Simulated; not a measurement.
**CoTe (P6_3/mmc): energies of magnetic orders**

Which of a few magnetic orders of CoTe (P6_3/mmc) is lowest at one geometry?

The COD entry's cell or inner coordinates are ideal or old and differ from later refinements, so a difference from it is no clean test against experiment.

Method: DFT PBE, scalar-relativistic, plane waves, PAW.

### Step 1. Starting point

The structure is hexagonal, space group P6_3/mmc (No. 194). Conventional cell: a = 3.913 Å, b = 3.913 Å, c = 5.293 Å, α = 90.00°, β = 90.00°, γ = 120.00°. Co (site symmetry -3m) is surrounded by 6 Te at 2.62 Å and 2 Co at 2.65 Å. Te (site symmetry -6m2) is surrounded by 6 Co at 2.62 Å.

As a file:

```cif
data_structure
_symmetry_space_group_name_H-M 'P 1'
_symmetry_Int_Tables_number 1
_cell_length_a 3.9127
_cell_length_b 3.9127
_cell_length_c 5.2930
_cell_angle_alpha 90.000
_cell_angle_beta 90.000
_cell_angle_gamma 120.000
_cell_volume 70.17
loop_
_atom_site_label
_atom_site_type_symbol
_atom_site_fract_x
_atom_site_fract_y
_atom_site_fract_z
_atom_site_occupancy
Co1 Co 0.00000 0.00000 0.00000 1
Co2 Co 0.00000 0.00000 0.50000 1
Te1 Te 0.33333 0.66667 0.25000 1
Te2 Te 0.66667 0.33333 0.75000 1
```

This cell comes from an earlier session at PBE: 17.544 Å³/atom at 0.01 GPa, on a 10×10×6 mesh.

### Step 2. Antiferromagnetic, in the cell as typed

Input file input.yaml:

```yaml
crystal:
  lattice:
    - [3.9126599182, 0.0, 0.0]
    - [-1.9563299591, 3.3884628855, 0.0]
    - [0.0, 0.0, 5.2930115663]
  atoms:
    - { symbol: Co, position: [0.0, 0.0, 0.0], spin: 3.0 }
    - { symbol: Co, position: [0.0, 0.0, 0.5], spin: -3.0 }
    - { symbol: Te, position: [0.3333333333, 0.6666666667, 0.25] }
    - { symbol: Te, position: [0.6666666667, 0.3333333333, 0.75] }
basis:
  ecutwfc: 420
  ecutrho_ratio: 4
kpoints:
  mp_grid: { grid: [10, 10, 6] }
hamiltonian:
  xc: pbe
scf:
  occupations: { method: gaussian, width: 0.05 }
  lower_state_search: "off"
output:
  forces: true
  stress: true
  eigenvalues: true
  populations: true
magnetization:
  spin_polarized: true
```

On the command line:

```console
> dft run input.yaml --threads 2 --pin off --max-ram 5120MiB --backend cpu --events-out ev --progress --plain --runs-dir out
```

Output, shortened:

```text
Warning: RAYON_NUM_THREADS=2 ignored (pool sized by the plan → 2); use --threads N
[...]
Pseudopotentials: kind: paw
Pseudopotential: Co, paw, valence charge 17, recommended cutoff 420 eV (normal), Co.paw
Pseudopotential: Te, paw, valence charge 16, recommended cutoff 420 eV (normal), Te.paw
Functional definition: PBE
[...]
Crystal: 4 atoms, lattice volume = 70.174 Å³
Basis set: ecut = 420 eV, 1385 PW (Γ), exchange–correlation on 54×54×72 points (8 copies of the dense FFT grid, shifted against one another)
Bands: 44, of which v1, the nominal top of the filled ones, is band 33 counted from 1 (32 counted from 0)
Symmetry: 12 space group operations
Space group: P-3m1 (ITA 164), of the structure as read, at distance tolerance 4.1e-5 Å
Magnetic group: BNS 194.269 (UNI 1499), of the structure as read, at distance tolerance 4.1e-5 Å
k-points: 72 of 600
[...]
Starting moments: Σ|m| = 6 μB on 2 of 4 sites
Starting magnetic order: altermagnet, g-wave, bulk spin-momentum locking; spin-degenerate planes through Γ normal to [0 0 1], [1 -1 0], [1 2 0], [2 1 0] of the run's lattice
[...]
SCF iter   1: F=—  HF=-24213.897996 eV  |F-HF|=—  |Δ(HF+E_count)|=         —  Δρ=1.78e-1 (↑1.78e-1 ↓1.78e-1)  dr2=2.71e1  dr2_m=1.43e1  M=-0.000 μB ∫|m|=2.001 μB  β_m=0.30  ethr=3.10e-3  ⟨swp⟩=5.9  Hψ=24091  notcnv=0  defer=85
[...]
spin=Collinear: Kerker preconditioning applied to the charge; magnetization (m = ρ↑ − ρ↓) channel mixes plain (no charge-response kernel on spin).
[...]
WARN: the starting moments were not kept: the SCF closed with an absolute magnetisation of 1.8e-5 μB, where they sum to 6 μB in size (2 sites). That is at most 0.1 of that sum. Measured as dr2_m measures the in/out step, that magnetisation stands 4.1e-10 eV from none, at or under the [...]
SCF converged after 20 iterations
Magnetization: 0.0000 μB (33.0000 up, 33.0000 down)
Absolute magnetization: 0.0000 μB (∫|ρ↑−ρ↓|, with the PAW one-centre terms)
Spin contamination: 0.0000 ħ² per cell (⟨S²⟩ above its minimum at these occupations)
Per-site moments (μB) at R_I (Å): [(-3.867605566279403e-6, 1.0799284212271576), (1.173520278084566e-5, 1.0799284212271576), (-3.425629076767888e-7, 1.0799284212271576), (-3.425629080038685e-7, 1.0799284212271576)]
Free energy (F): -24212.362180 eV
[...]
E sigma→0 (E₀):  -24212.360790 eV
Entropy (-TS):   -0.002779 eV (-0.695 meV/atom)
Fermi energy:    15.727792 eV
[...]
--- Forces (eV/Å), atoms counted from 1 ---
  atom   1  Co     0.00000000     0.00000000     0.00000000
  atom   2  Co     0.00000000     0.00000000     0.00000000
  atom   3  Te     0.00000000    -0.00000000     0.00000031
  atom   4  Te    -0.00000000     0.00000000    -0.00000031
[...]
--- Stress (GPa, compression-positive) ---
        0.013926      -0.000000      -0.000000
       -0.000000       0.013926       0.000000
       -0.000000       0.000000       0.006470
  P = ⅓ Tr σ = 0.0114 GPa (0.114 kbar)
--- Band table (eV; the first three rows and the last of 144) ---
[...]
--- Löwdin populations: 4 sites ---
  site symbol       q [e]    m [muB]
     0     Co     16.7718    -0.0000
     1     Co     16.7719     0.0000
     2     Te     15.9407    -0.0000
     3     Te     15.9407    -0.0000
  spilling = 0.008710 (of n_electrons = 66.000000)
```

Wall time 28 s (2 threads of Arm Neoverse V1, shared host); peak memory 0.59 GiB.

In short: volume 17.544 Å³/atom, pressure 0.01 GPa, a metal on this mesh, no moment left.

In this order, neighbours among magnetic atoms: 0 of 2 parallel, 6 of 6 parallel (shell by shell, nearest first).

### Step 3. Ferromagnetic, larger cell

Input file input.yaml:

```yaml
crystal:
  lattice:
    - [3.9126599182, 0.0, 0.0]
    - [-1.9563299591, 3.3884628855, 0.0]
    - [0.0, 0.0, 10.5860231327]
  atoms:
    - { symbol: Co, position: [0.0, 0.0, 0.0], spin: 3.0 }
    - { symbol: Co, position: [0.0, 0.0, 0.25], spin: 3.0 }
    - { symbol: Te, position: [0.3333333333, 0.6666666667, 0.125] }
    - { symbol: Te, position: [0.6666666667, 0.3333333333, 0.375] }
    - { symbol: Co, position: [0.0, 0.0, 0.5], spin: 3.0 }
    - { symbol: Co, position: [0.0, 0.0, 0.75], spin: 3.0 }
    - { symbol: Te, position: [0.3333333333, 0.6666666667, 0.625] }
    - { symbol: Te, position: [0.6666666667, 0.3333333333, 0.875] }
basis:
  ecutwfc: 420
  ecutrho_ratio: 4
kpoints:
  mp_grid: { grid: [8, 8, 4] }
hamiltonian:
  xc: pbe
scf:
  occupations: { method: gaussian, width: 0.05 }
  lower_state_search: "off"
output:
  forces: true
  stress: true
  eigenvalues: true
  populations: true
magnetization:
  spin_polarized: true
```

On the command line:

```console
> dft run input.yaml --threads 2 --pin off --max-ram 5120MiB --backend cpu --events-out ev --progress --plain --runs-dir out
```

Output, shortened:

```text
Warning: RAYON_NUM_THREADS=2 ignored (pool sized by the plan → 2); use --threads N
[...]
Pseudopotentials: kind: paw
Pseudopotential: Co, paw, valence charge 17, recommended cutoff 420 eV (normal), Co.paw
Pseudopotential: Te, paw, valence charge 16, recommended cutoff 420 eV (normal), Te.paw
Functional definition: PBE
[...]
Crystal: 8 atoms, lattice volume = 140.348 Å³
Basis set: ecut = 420 eV, 2795 PW (Γ), exchange–correlation on 54×54×144 points (8 copies of the dense FFT grid, shifted against one another)
Bands: 87, of which v1, the nominal top of the filled ones, is band 66 counted from 1 (65 counted from 0)
Symmetry: 48 space group operations
Space group: P63/mmc (ITA 194), of the structure as read, at distance tolerance 5.2e-5 Å
Magnetic group: BNS 194.263 (UNI 1493), of the structure as read, at distance tolerance 5.2e-5 Å
k-points: 30 of 256
[...]
Starting moments: Σ|m| = 12 μB on 4 of 8 sites
[...]
WARN: the starting moments were not kept: the SCF closed with an absolute magnetisation of 2.5e-4 μB, where they sum to 12 μB in size (4 sites). That is at most 0.1 of that sum. Measured as dr2_m measures the in/out step, that magnetisation stands 3.2e-8 eV from none, at or under the [...]
Fermi energy:    15.767830 eV
[...]
--- Forces (eV/Å), atoms counted from 1 ---
  atom   1  Co    -0.00000000     0.00000000     0.00000000
  atom   2  Co     0.00000000     0.00000000     0.00000000
  atom   3  Te    -0.00000000     0.00000000     0.00000000
  atom   4  Te     0.00000000    -0.00000000     0.00000000
  atom   5  Co    -0.00000000     0.00000000     0.00000000
  atom   6  Co     0.00000000     0.00000000     0.00000000
  atom   7  Te    -0.00000000     0.00000000     0.00000000
  atom   8  Te     0.00000000    -0.00000000     0.00000000
[...]
--- Stress (GPa, compression-positive) ---
       -0.048361      -0.000000       0.000000
        0.000000      -0.048361       0.000000
        0.000000       0.000000       0.165468
  P = ⅓ Tr σ = 0.0229 GPa (0.229 kbar)
--- Band table (eV; the first three rows and the last of 60) ---
[...]
--- Löwdin populations: 8 sites ---
  site symbol       q [e]    m [muB]
     0     Co     16.7733     0.0001
     1     Co     16.7733     0.0001
     2     Te     15.9389     0.0000
     3     Te     15.9389     0.0000
     4     Co     16.7733     0.0001
     5     Co     16.7733     0.0001
     6     Te     15.9389     0.0000
     7     Te     15.9389     0.0000
  spilling = 0.008721 (of n_electrons = 132.000000)
```

Wall time 50 s (2 threads of Arm Neoverse V1, shared host); peak memory 0.79 GiB.

Result: volume 17.544 Å³/atom, pressure 0.02 GPa, metallic, no moment left.

### Step 4. Antiferromagnetic, propagation vector (0, 0, 1/2)

Edit input.yaml of step 3 so:

```diff
@@ -10,4 +10,4 @@
     - { symbol: Te, position: [0.6666666667, 0.3333333333, 0.375] }
-    - { symbol: Co, position: [0.0, 0.0, 0.5], spin: 3.0 }
-    - { symbol: Co, position: [0.0, 0.0, 0.75], spin: 3.0 }
+    - { symbol: Co, position: [0.0, 0.0, 0.5], spin: -3.0 }
+    - { symbol: Co, position: [0.0, 0.0, 0.75], spin: -3.0 }
     - { symbol: Te, position: [0.3333333333, 0.6666666667, 0.625] }
```

On the command line:

```console
> dft run input.yaml --threads 2 --pin off --max-ram 5120MiB --backend cpu --events-out ev --progress --plain --runs-dir out
```

Output, shortened:

```text
Warning: RAYON_NUM_THREADS=2 ignored (pool sized by the plan → 2); use --threads N
[...]
Pseudopotentials: kind: paw
Pseudopotential: Co, paw, valence charge 17, recommended cutoff 420 eV (normal), Co.paw
Pseudopotential: Te, paw, valence charge 16, recommended cutoff 420 eV (normal), Te.paw
Functional definition: PBE
[...]
Crystal: 8 atoms, lattice volume = 140.348 Å³
Basis set: ecut = 420 eV, 2795 PW (Γ), exchange–correlation on 54×54×144 points (8 copies of the dense FFT grid, shifted against one another)
Bands: 87, of which v1, the nominal top of the filled ones, is band 66 counted from 1 (65 counted from 0)
Symmetry: 12 space group operations
Space group: P-6m2 (ITA 187), of the structure as read, at distance tolerance 5.2e-5 Å
Magnetic group: BNS 187.214 (UNI 1444), of the structure as read, at distance tolerance 5.2e-5 Å
k-points: 30 of 256 (time reversal used)
[...]
Starting moments: Σ|m| = 12 μB on 4 of 8 sites
Starting magnetic order: antiferromagnet; a translation exchanges its spin sublattices: spin-degenerate at every k-point
[...]
WARN: the starting moments were not kept: the SCF closed with an absolute magnetisation of 3.8e-5 μB, where they sum to 12 μB in size (4 sites). That is at most 0.1 of that sum. Measured as dr2_m measures the in/out step, that magnetisation stands 5.3e-10 eV from none, at or under the [...]
Fermi energy:    15.767828 eV
[...]
--- Forces (eV/Å), atoms counted from 1 ---
  atom   1  Co     0.00000000     0.00000000     0.00000047
  atom   2  Co    -0.00000000     0.00000000    -0.00000047
  atom   3  Te     0.00000000     0.00000000     0.00000000
  atom   4  Te     0.00000000    -0.00000000     0.00000000
  atom   5  Co     0.00000000     0.00000000     0.00000047
  atom   6  Co     0.00000000     0.00000000    -0.00000047
  atom   7  Te    -0.00000000     0.00000000     0.00000000
  atom   8  Te    -0.00000000    -0.00000000    -0.00000000
[...]
--- Stress (GPa, compression-positive) ---
       -0.048374       0.000000       0.000000
        0.000000      -0.048374       0.000000
        0.000000       0.000000       0.165498
  P = ⅓ Tr σ = 0.0229 GPa (0.229 kbar)
--- Band table (eV; the first three rows and the last of 60) ---
[...]
--- Löwdin populations: 8 sites ---
  site symbol       q [e]    m [muB]
     0     Co     16.7733     0.0000
     1     Co     16.7733     0.0000
     2     Te     15.9389    -0.0000
     3     Te     15.9389     0.0000
     4     Co     16.7733    -0.0000
     5     Co     16.7733    -0.0000
     6     Te     15.9389     0.0000
     7     Te     15.9389     0.0000
  spilling = 0.008721 (of n_electrons = 132.000000)
```

Wall time 44 s (2 threads of Arm Neoverse V1, shared host); peak memory 0.71 GiB.

This gives: volume 17.544 Å³/atom, pressure 0.02 GPa, no gap, no moment left.

In this order, neighbours among magnetic atoms: 1 of 2 parallel, 6 of 6 parallel (shell by shell, nearest first).

### Step 5. No spin polarisation

Input file input.yaml:

```yaml
crystal:
  lattice:
    - [3.9126599182, 0.0, 0.0]
    - [-1.9563299591, 3.3884628855, 0.0]
    - [0.0, 0.0, 5.2930115663]
  atoms:
    - { symbol: Co, position: [0.0, 0.0, 0.0] }
    - { symbol: Co, position: [0.0, 0.0, 0.5] }
    - { symbol: Te, position: [0.3333333333, 0.6666666667, 0.25] }
    - { symbol: Te, position: [0.6666666667, 0.3333333333, 0.75] }
basis:
  ecutwfc: 420
  ecutrho_ratio: 4
kpoints:
  mp_grid: { grid: [10, 10, 6] }
hamiltonian:
  xc: pbe
scf:
  occupations: { method: gaussian, width: 0.05 }
output:
  forces: true
  stress: true
  eigenvalues: true
```

On the command line:

```console
> dft run input.yaml --threads 2 --pin off --max-ram 5120MiB --backend cpu --events-out ev --progress --plain --runs-dir out
```

Output, shortened:

```text
Warning: RAYON_NUM_THREADS=2 ignored (pool sized by the plan → 2); use --threads N
[...]
Pseudopotentials: kind: paw
Pseudopotential: Co, paw, valence charge 17, recommended cutoff 420 eV (normal), Co.paw
Pseudopotential: Te, paw, valence charge 16, recommended cutoff 420 eV (normal), Te.paw
Functional definition: PBE
[...]
Crystal: 4 atoms, lattice volume = 70.174 Å³
Basis set: ecut = 420 eV, 1385 PW (Γ), exchange–correlation on 54×54×72 points (8 copies of the dense FFT grid, shifted against one another)
Bands: 40, of which v1, the nominal top of the filled ones, is band 33 counted from 1 (32 counted from 0)
Symmetry: 24 space group operations
Space group: P63/mmc (ITA 194), of the structure as read, at distance tolerance 4.1e-5 Å
k-points: 56 of 600
[...]
SCF iter   1: F=—  HF=-24212.362214 eV  |F-HF|=—  |Δ(HF+E_count)|=         —  Δρ=3.65e-3  dr2=5.51e-3  ethr=1.77e-3  ⟨swp⟩=6.1  Hψ=8593  notcnv=0  defer=5
[...]
SCF iter   7: F=-24212.362180 eV  HF=-24212.362180 eV  |F-HF|=5.74e-9  |Δ(HF+E_count)|=   3.45e-8  Δρ=4.12e-6  dr2=1.44e-8  ethr=1.52e-10  ⟨swp⟩=6.8  Hψ=8457  notcnv=0
[...]
SCF converged after 7 iterations
Free energy (F): -24212.362180 eV
[...]
E sigma→0 (E₀):  -24212.360790 eV
Entropy (-TS):   -0.002779 eV (-0.695 meV/atom)
Fermi energy:    15.727745 eV
[...]
--- Forces (eV/Å), atoms counted from 1 ---
  atom   1  Co     0.00000000    -0.00000000    -0.00000000
  atom   2  Co     0.00000000    -0.00000000     0.00000000
  atom   3  Te    -0.00000000    -0.00000000     0.00000000
  atom   4  Te     0.00000000     0.00000000     0.00000000
[...]
--- Stress (GPa, compression-positive) ---
        0.014028      -0.000000       0.000000
       -0.000000       0.014028      -0.000000
        0.000000      -0.000000       0.006436
  P = ⅓ Tr σ = 0.0115 GPa (0.115 kbar)
--- Band table (eV; the first three rows and the last of 56) ---
[...]
```

Run time: 4 s. Hardware: 2 threads of Arm Neoverse V1, shared host; peak memory 0.42 GiB.

In short: volume 17.544 Å³/atom, pressure 0.01 GPa, metallic.

### Step 6. Comparison

Orders of one name are numbered as they were run above.

| order | above the lowest (meV/atom) | largest moment (μB) | pressure (GPa) | gap on the mesh (eV) | order kept |
| --- | --- | --- | --- | --- | --- |
| ferromagnetic | 0.0 | 0.00 | 0.0 | 0.00 | no |
| antiferromagnetic, in the cell as typed | 0.0 | 0.00 | 0.0 | 0.00 | no |
| antiferromagnetic, propagation vector (0, 0, 1/2) | 0.0 | 0.00 | 0.0 | 0.00 | no |
| no spin polarisation | 0.0 | 0.00 | 0.0 | 0.00 | yes |

The first row is the run of the earlier session that started with parallel moments (-6053.0902 eV/atom). A larger cell is measured against the parallel state in that same cell where that was run, so that mesh errors cancel.

The work goes on in this order: no spin polarisation, the lowest.

### Step 7. Relaxing the chosen order

Edit input.yaml of step 5 so:

```diff
@@ -23 +23,5 @@
   eigenvalues: true
+relax:
+  f_tol: 0.01
+  max_steps: 30
+  cell: { stress_tol: 0.05 }
```

On the command line:

```console
> dft run input.yaml --threads 2 --pin off --max-ram 5120MiB --backend cpu --events-out ev --progress --plain --runs-dir out
```

Output, shortened:

```text
Warning: RAYON_NUM_THREADS=2 ignored (pool sized by the plan → 2); use --threads N
[...]
Pseudopotentials: kind: paw
Pseudopotential: Co, paw, valence charge 17, recommended cutoff 420 eV (normal), Co.paw
Pseudopotential: Te, paw, valence charge 16, recommended cutoff 420 eV (normal), Te.paw
Functional definition: PBE
[...]
Crystal: 4 atoms, lattice volume = 70.174 Å³
Basis set: ecut = 420 eV, 1385 PW (Γ), exchange–correlation on 54×54×72 points (8 copies of the dense FFT grid, shifted against one another)
Bands: 40, of which v1, the nominal top of the filled ones, is band 33 counted from 1 (32 counted from 0)
Symmetry: 24 space group operations
Space group: P63/mmc (ITA 194), of the structure as read, at distance tolerance 4.1e-5 Å
k-points: 56 of 600
[...]
SCF iter   1: F=—  HF=-24212.362214 eV  |F-HF|=—  |Δ(HF+E_count)|=         —  Δρ=3.65e-3  dr2=5.51e-3  ethr=1.77e-3  ⟨swp⟩=6.1  Hψ=8593  notcnv=0  defer=5
[...]
  atom   3  Te    -0.00000000    -0.00000000     0.00000000
  atom   4  Te     0.00000000     0.00000000     0.00000000
[...]
--- Stress (GPa, compression-positive) ---
        0.013939      -0.000000       0.000000
       -0.000000       0.013939      -0.000000
        0.000000      -0.000000       0.006504
  P = ⅓ Tr σ = 0.0115 GPa (0.115 kbar)
--- Band table (eV; the first three rows and the last of 56) ---
[...]
--- Relaxed structure (1 steps of the walk, 1 accepted, 1 SCFs on fresh bases) ---
  F+E_penalty+E_count = -24212.36217968 eV   max|allowed force component| = 2.313e-18 eV/Å   (the final SCF, on the basis selected at the relaxed cell)
  cell:  # Å, volume = 70.1742 Å³
    - [3.9126599181824813, 0.0, 0.0]
    - [-1.9563299590912406, 3.388462885515172, 0.0]
    - [0.0, 0.0, 5.2930115663]
  atoms:
    - { symbol: Co, position: [0.0, 0.0, 0.0] }
    - { symbol: Co, position: [0.0, 0.0, 0.4999999999999999] }
    - { symbol: Te, position: [0.3333333333333333, 0.6666666666666667, 0.24999999999999994] }
    - { symbol: Te, position: [0.6666666666666666, 0.3333333333333333, 0.7499999999999999] }
```

Wall time 10 s (2 threads of Arm Neoverse V1, shared host); peak memory 0.44 GiB.

How the relaxation went:

| step | energy from step 1 (meV/atom) | largest force component (eV/Å) | pressure (GPa) | volume (Å³/atom) |
| --- | --- | --- | --- | --- |
| 1 | 0.0 | 0.000 | 0.01 | 17.544 |
| 2 | 0.0 | 0.000 | 0.01 | 17.544 |

Step 1 is the start. Step 2 repeats the geometry before it on a plane-wave basis chosen anew for the final cell, which leaves the energy as it was.

In short: volume 17.544 Å³/atom, pressure 0.01 GPa, a metal on this mesh.

### Step 8. Outcome

| quantity | value |
| --- | --- |
| orders tried | 4 |
| lowest | no spin polarisation |
| largest moment there | 0.00 μB |
| volume in the chosen order | 17.54 Å³/atom at 0.01 GPa |

What this shows: Of the orders that kept their pattern, the lowest is: no spin polarisation. Where the order wasn't kept, moments died or turned during the run, so that row belongs to another state than the one started. Only these orders were tried, at zero temperature; the one found in experiment may not be among them. A run loses the moments it was seeded with; other starts can end magnetic. Spin–orbit coupling is left out, though the cell holds Te; it can open a gap where p bands cross.
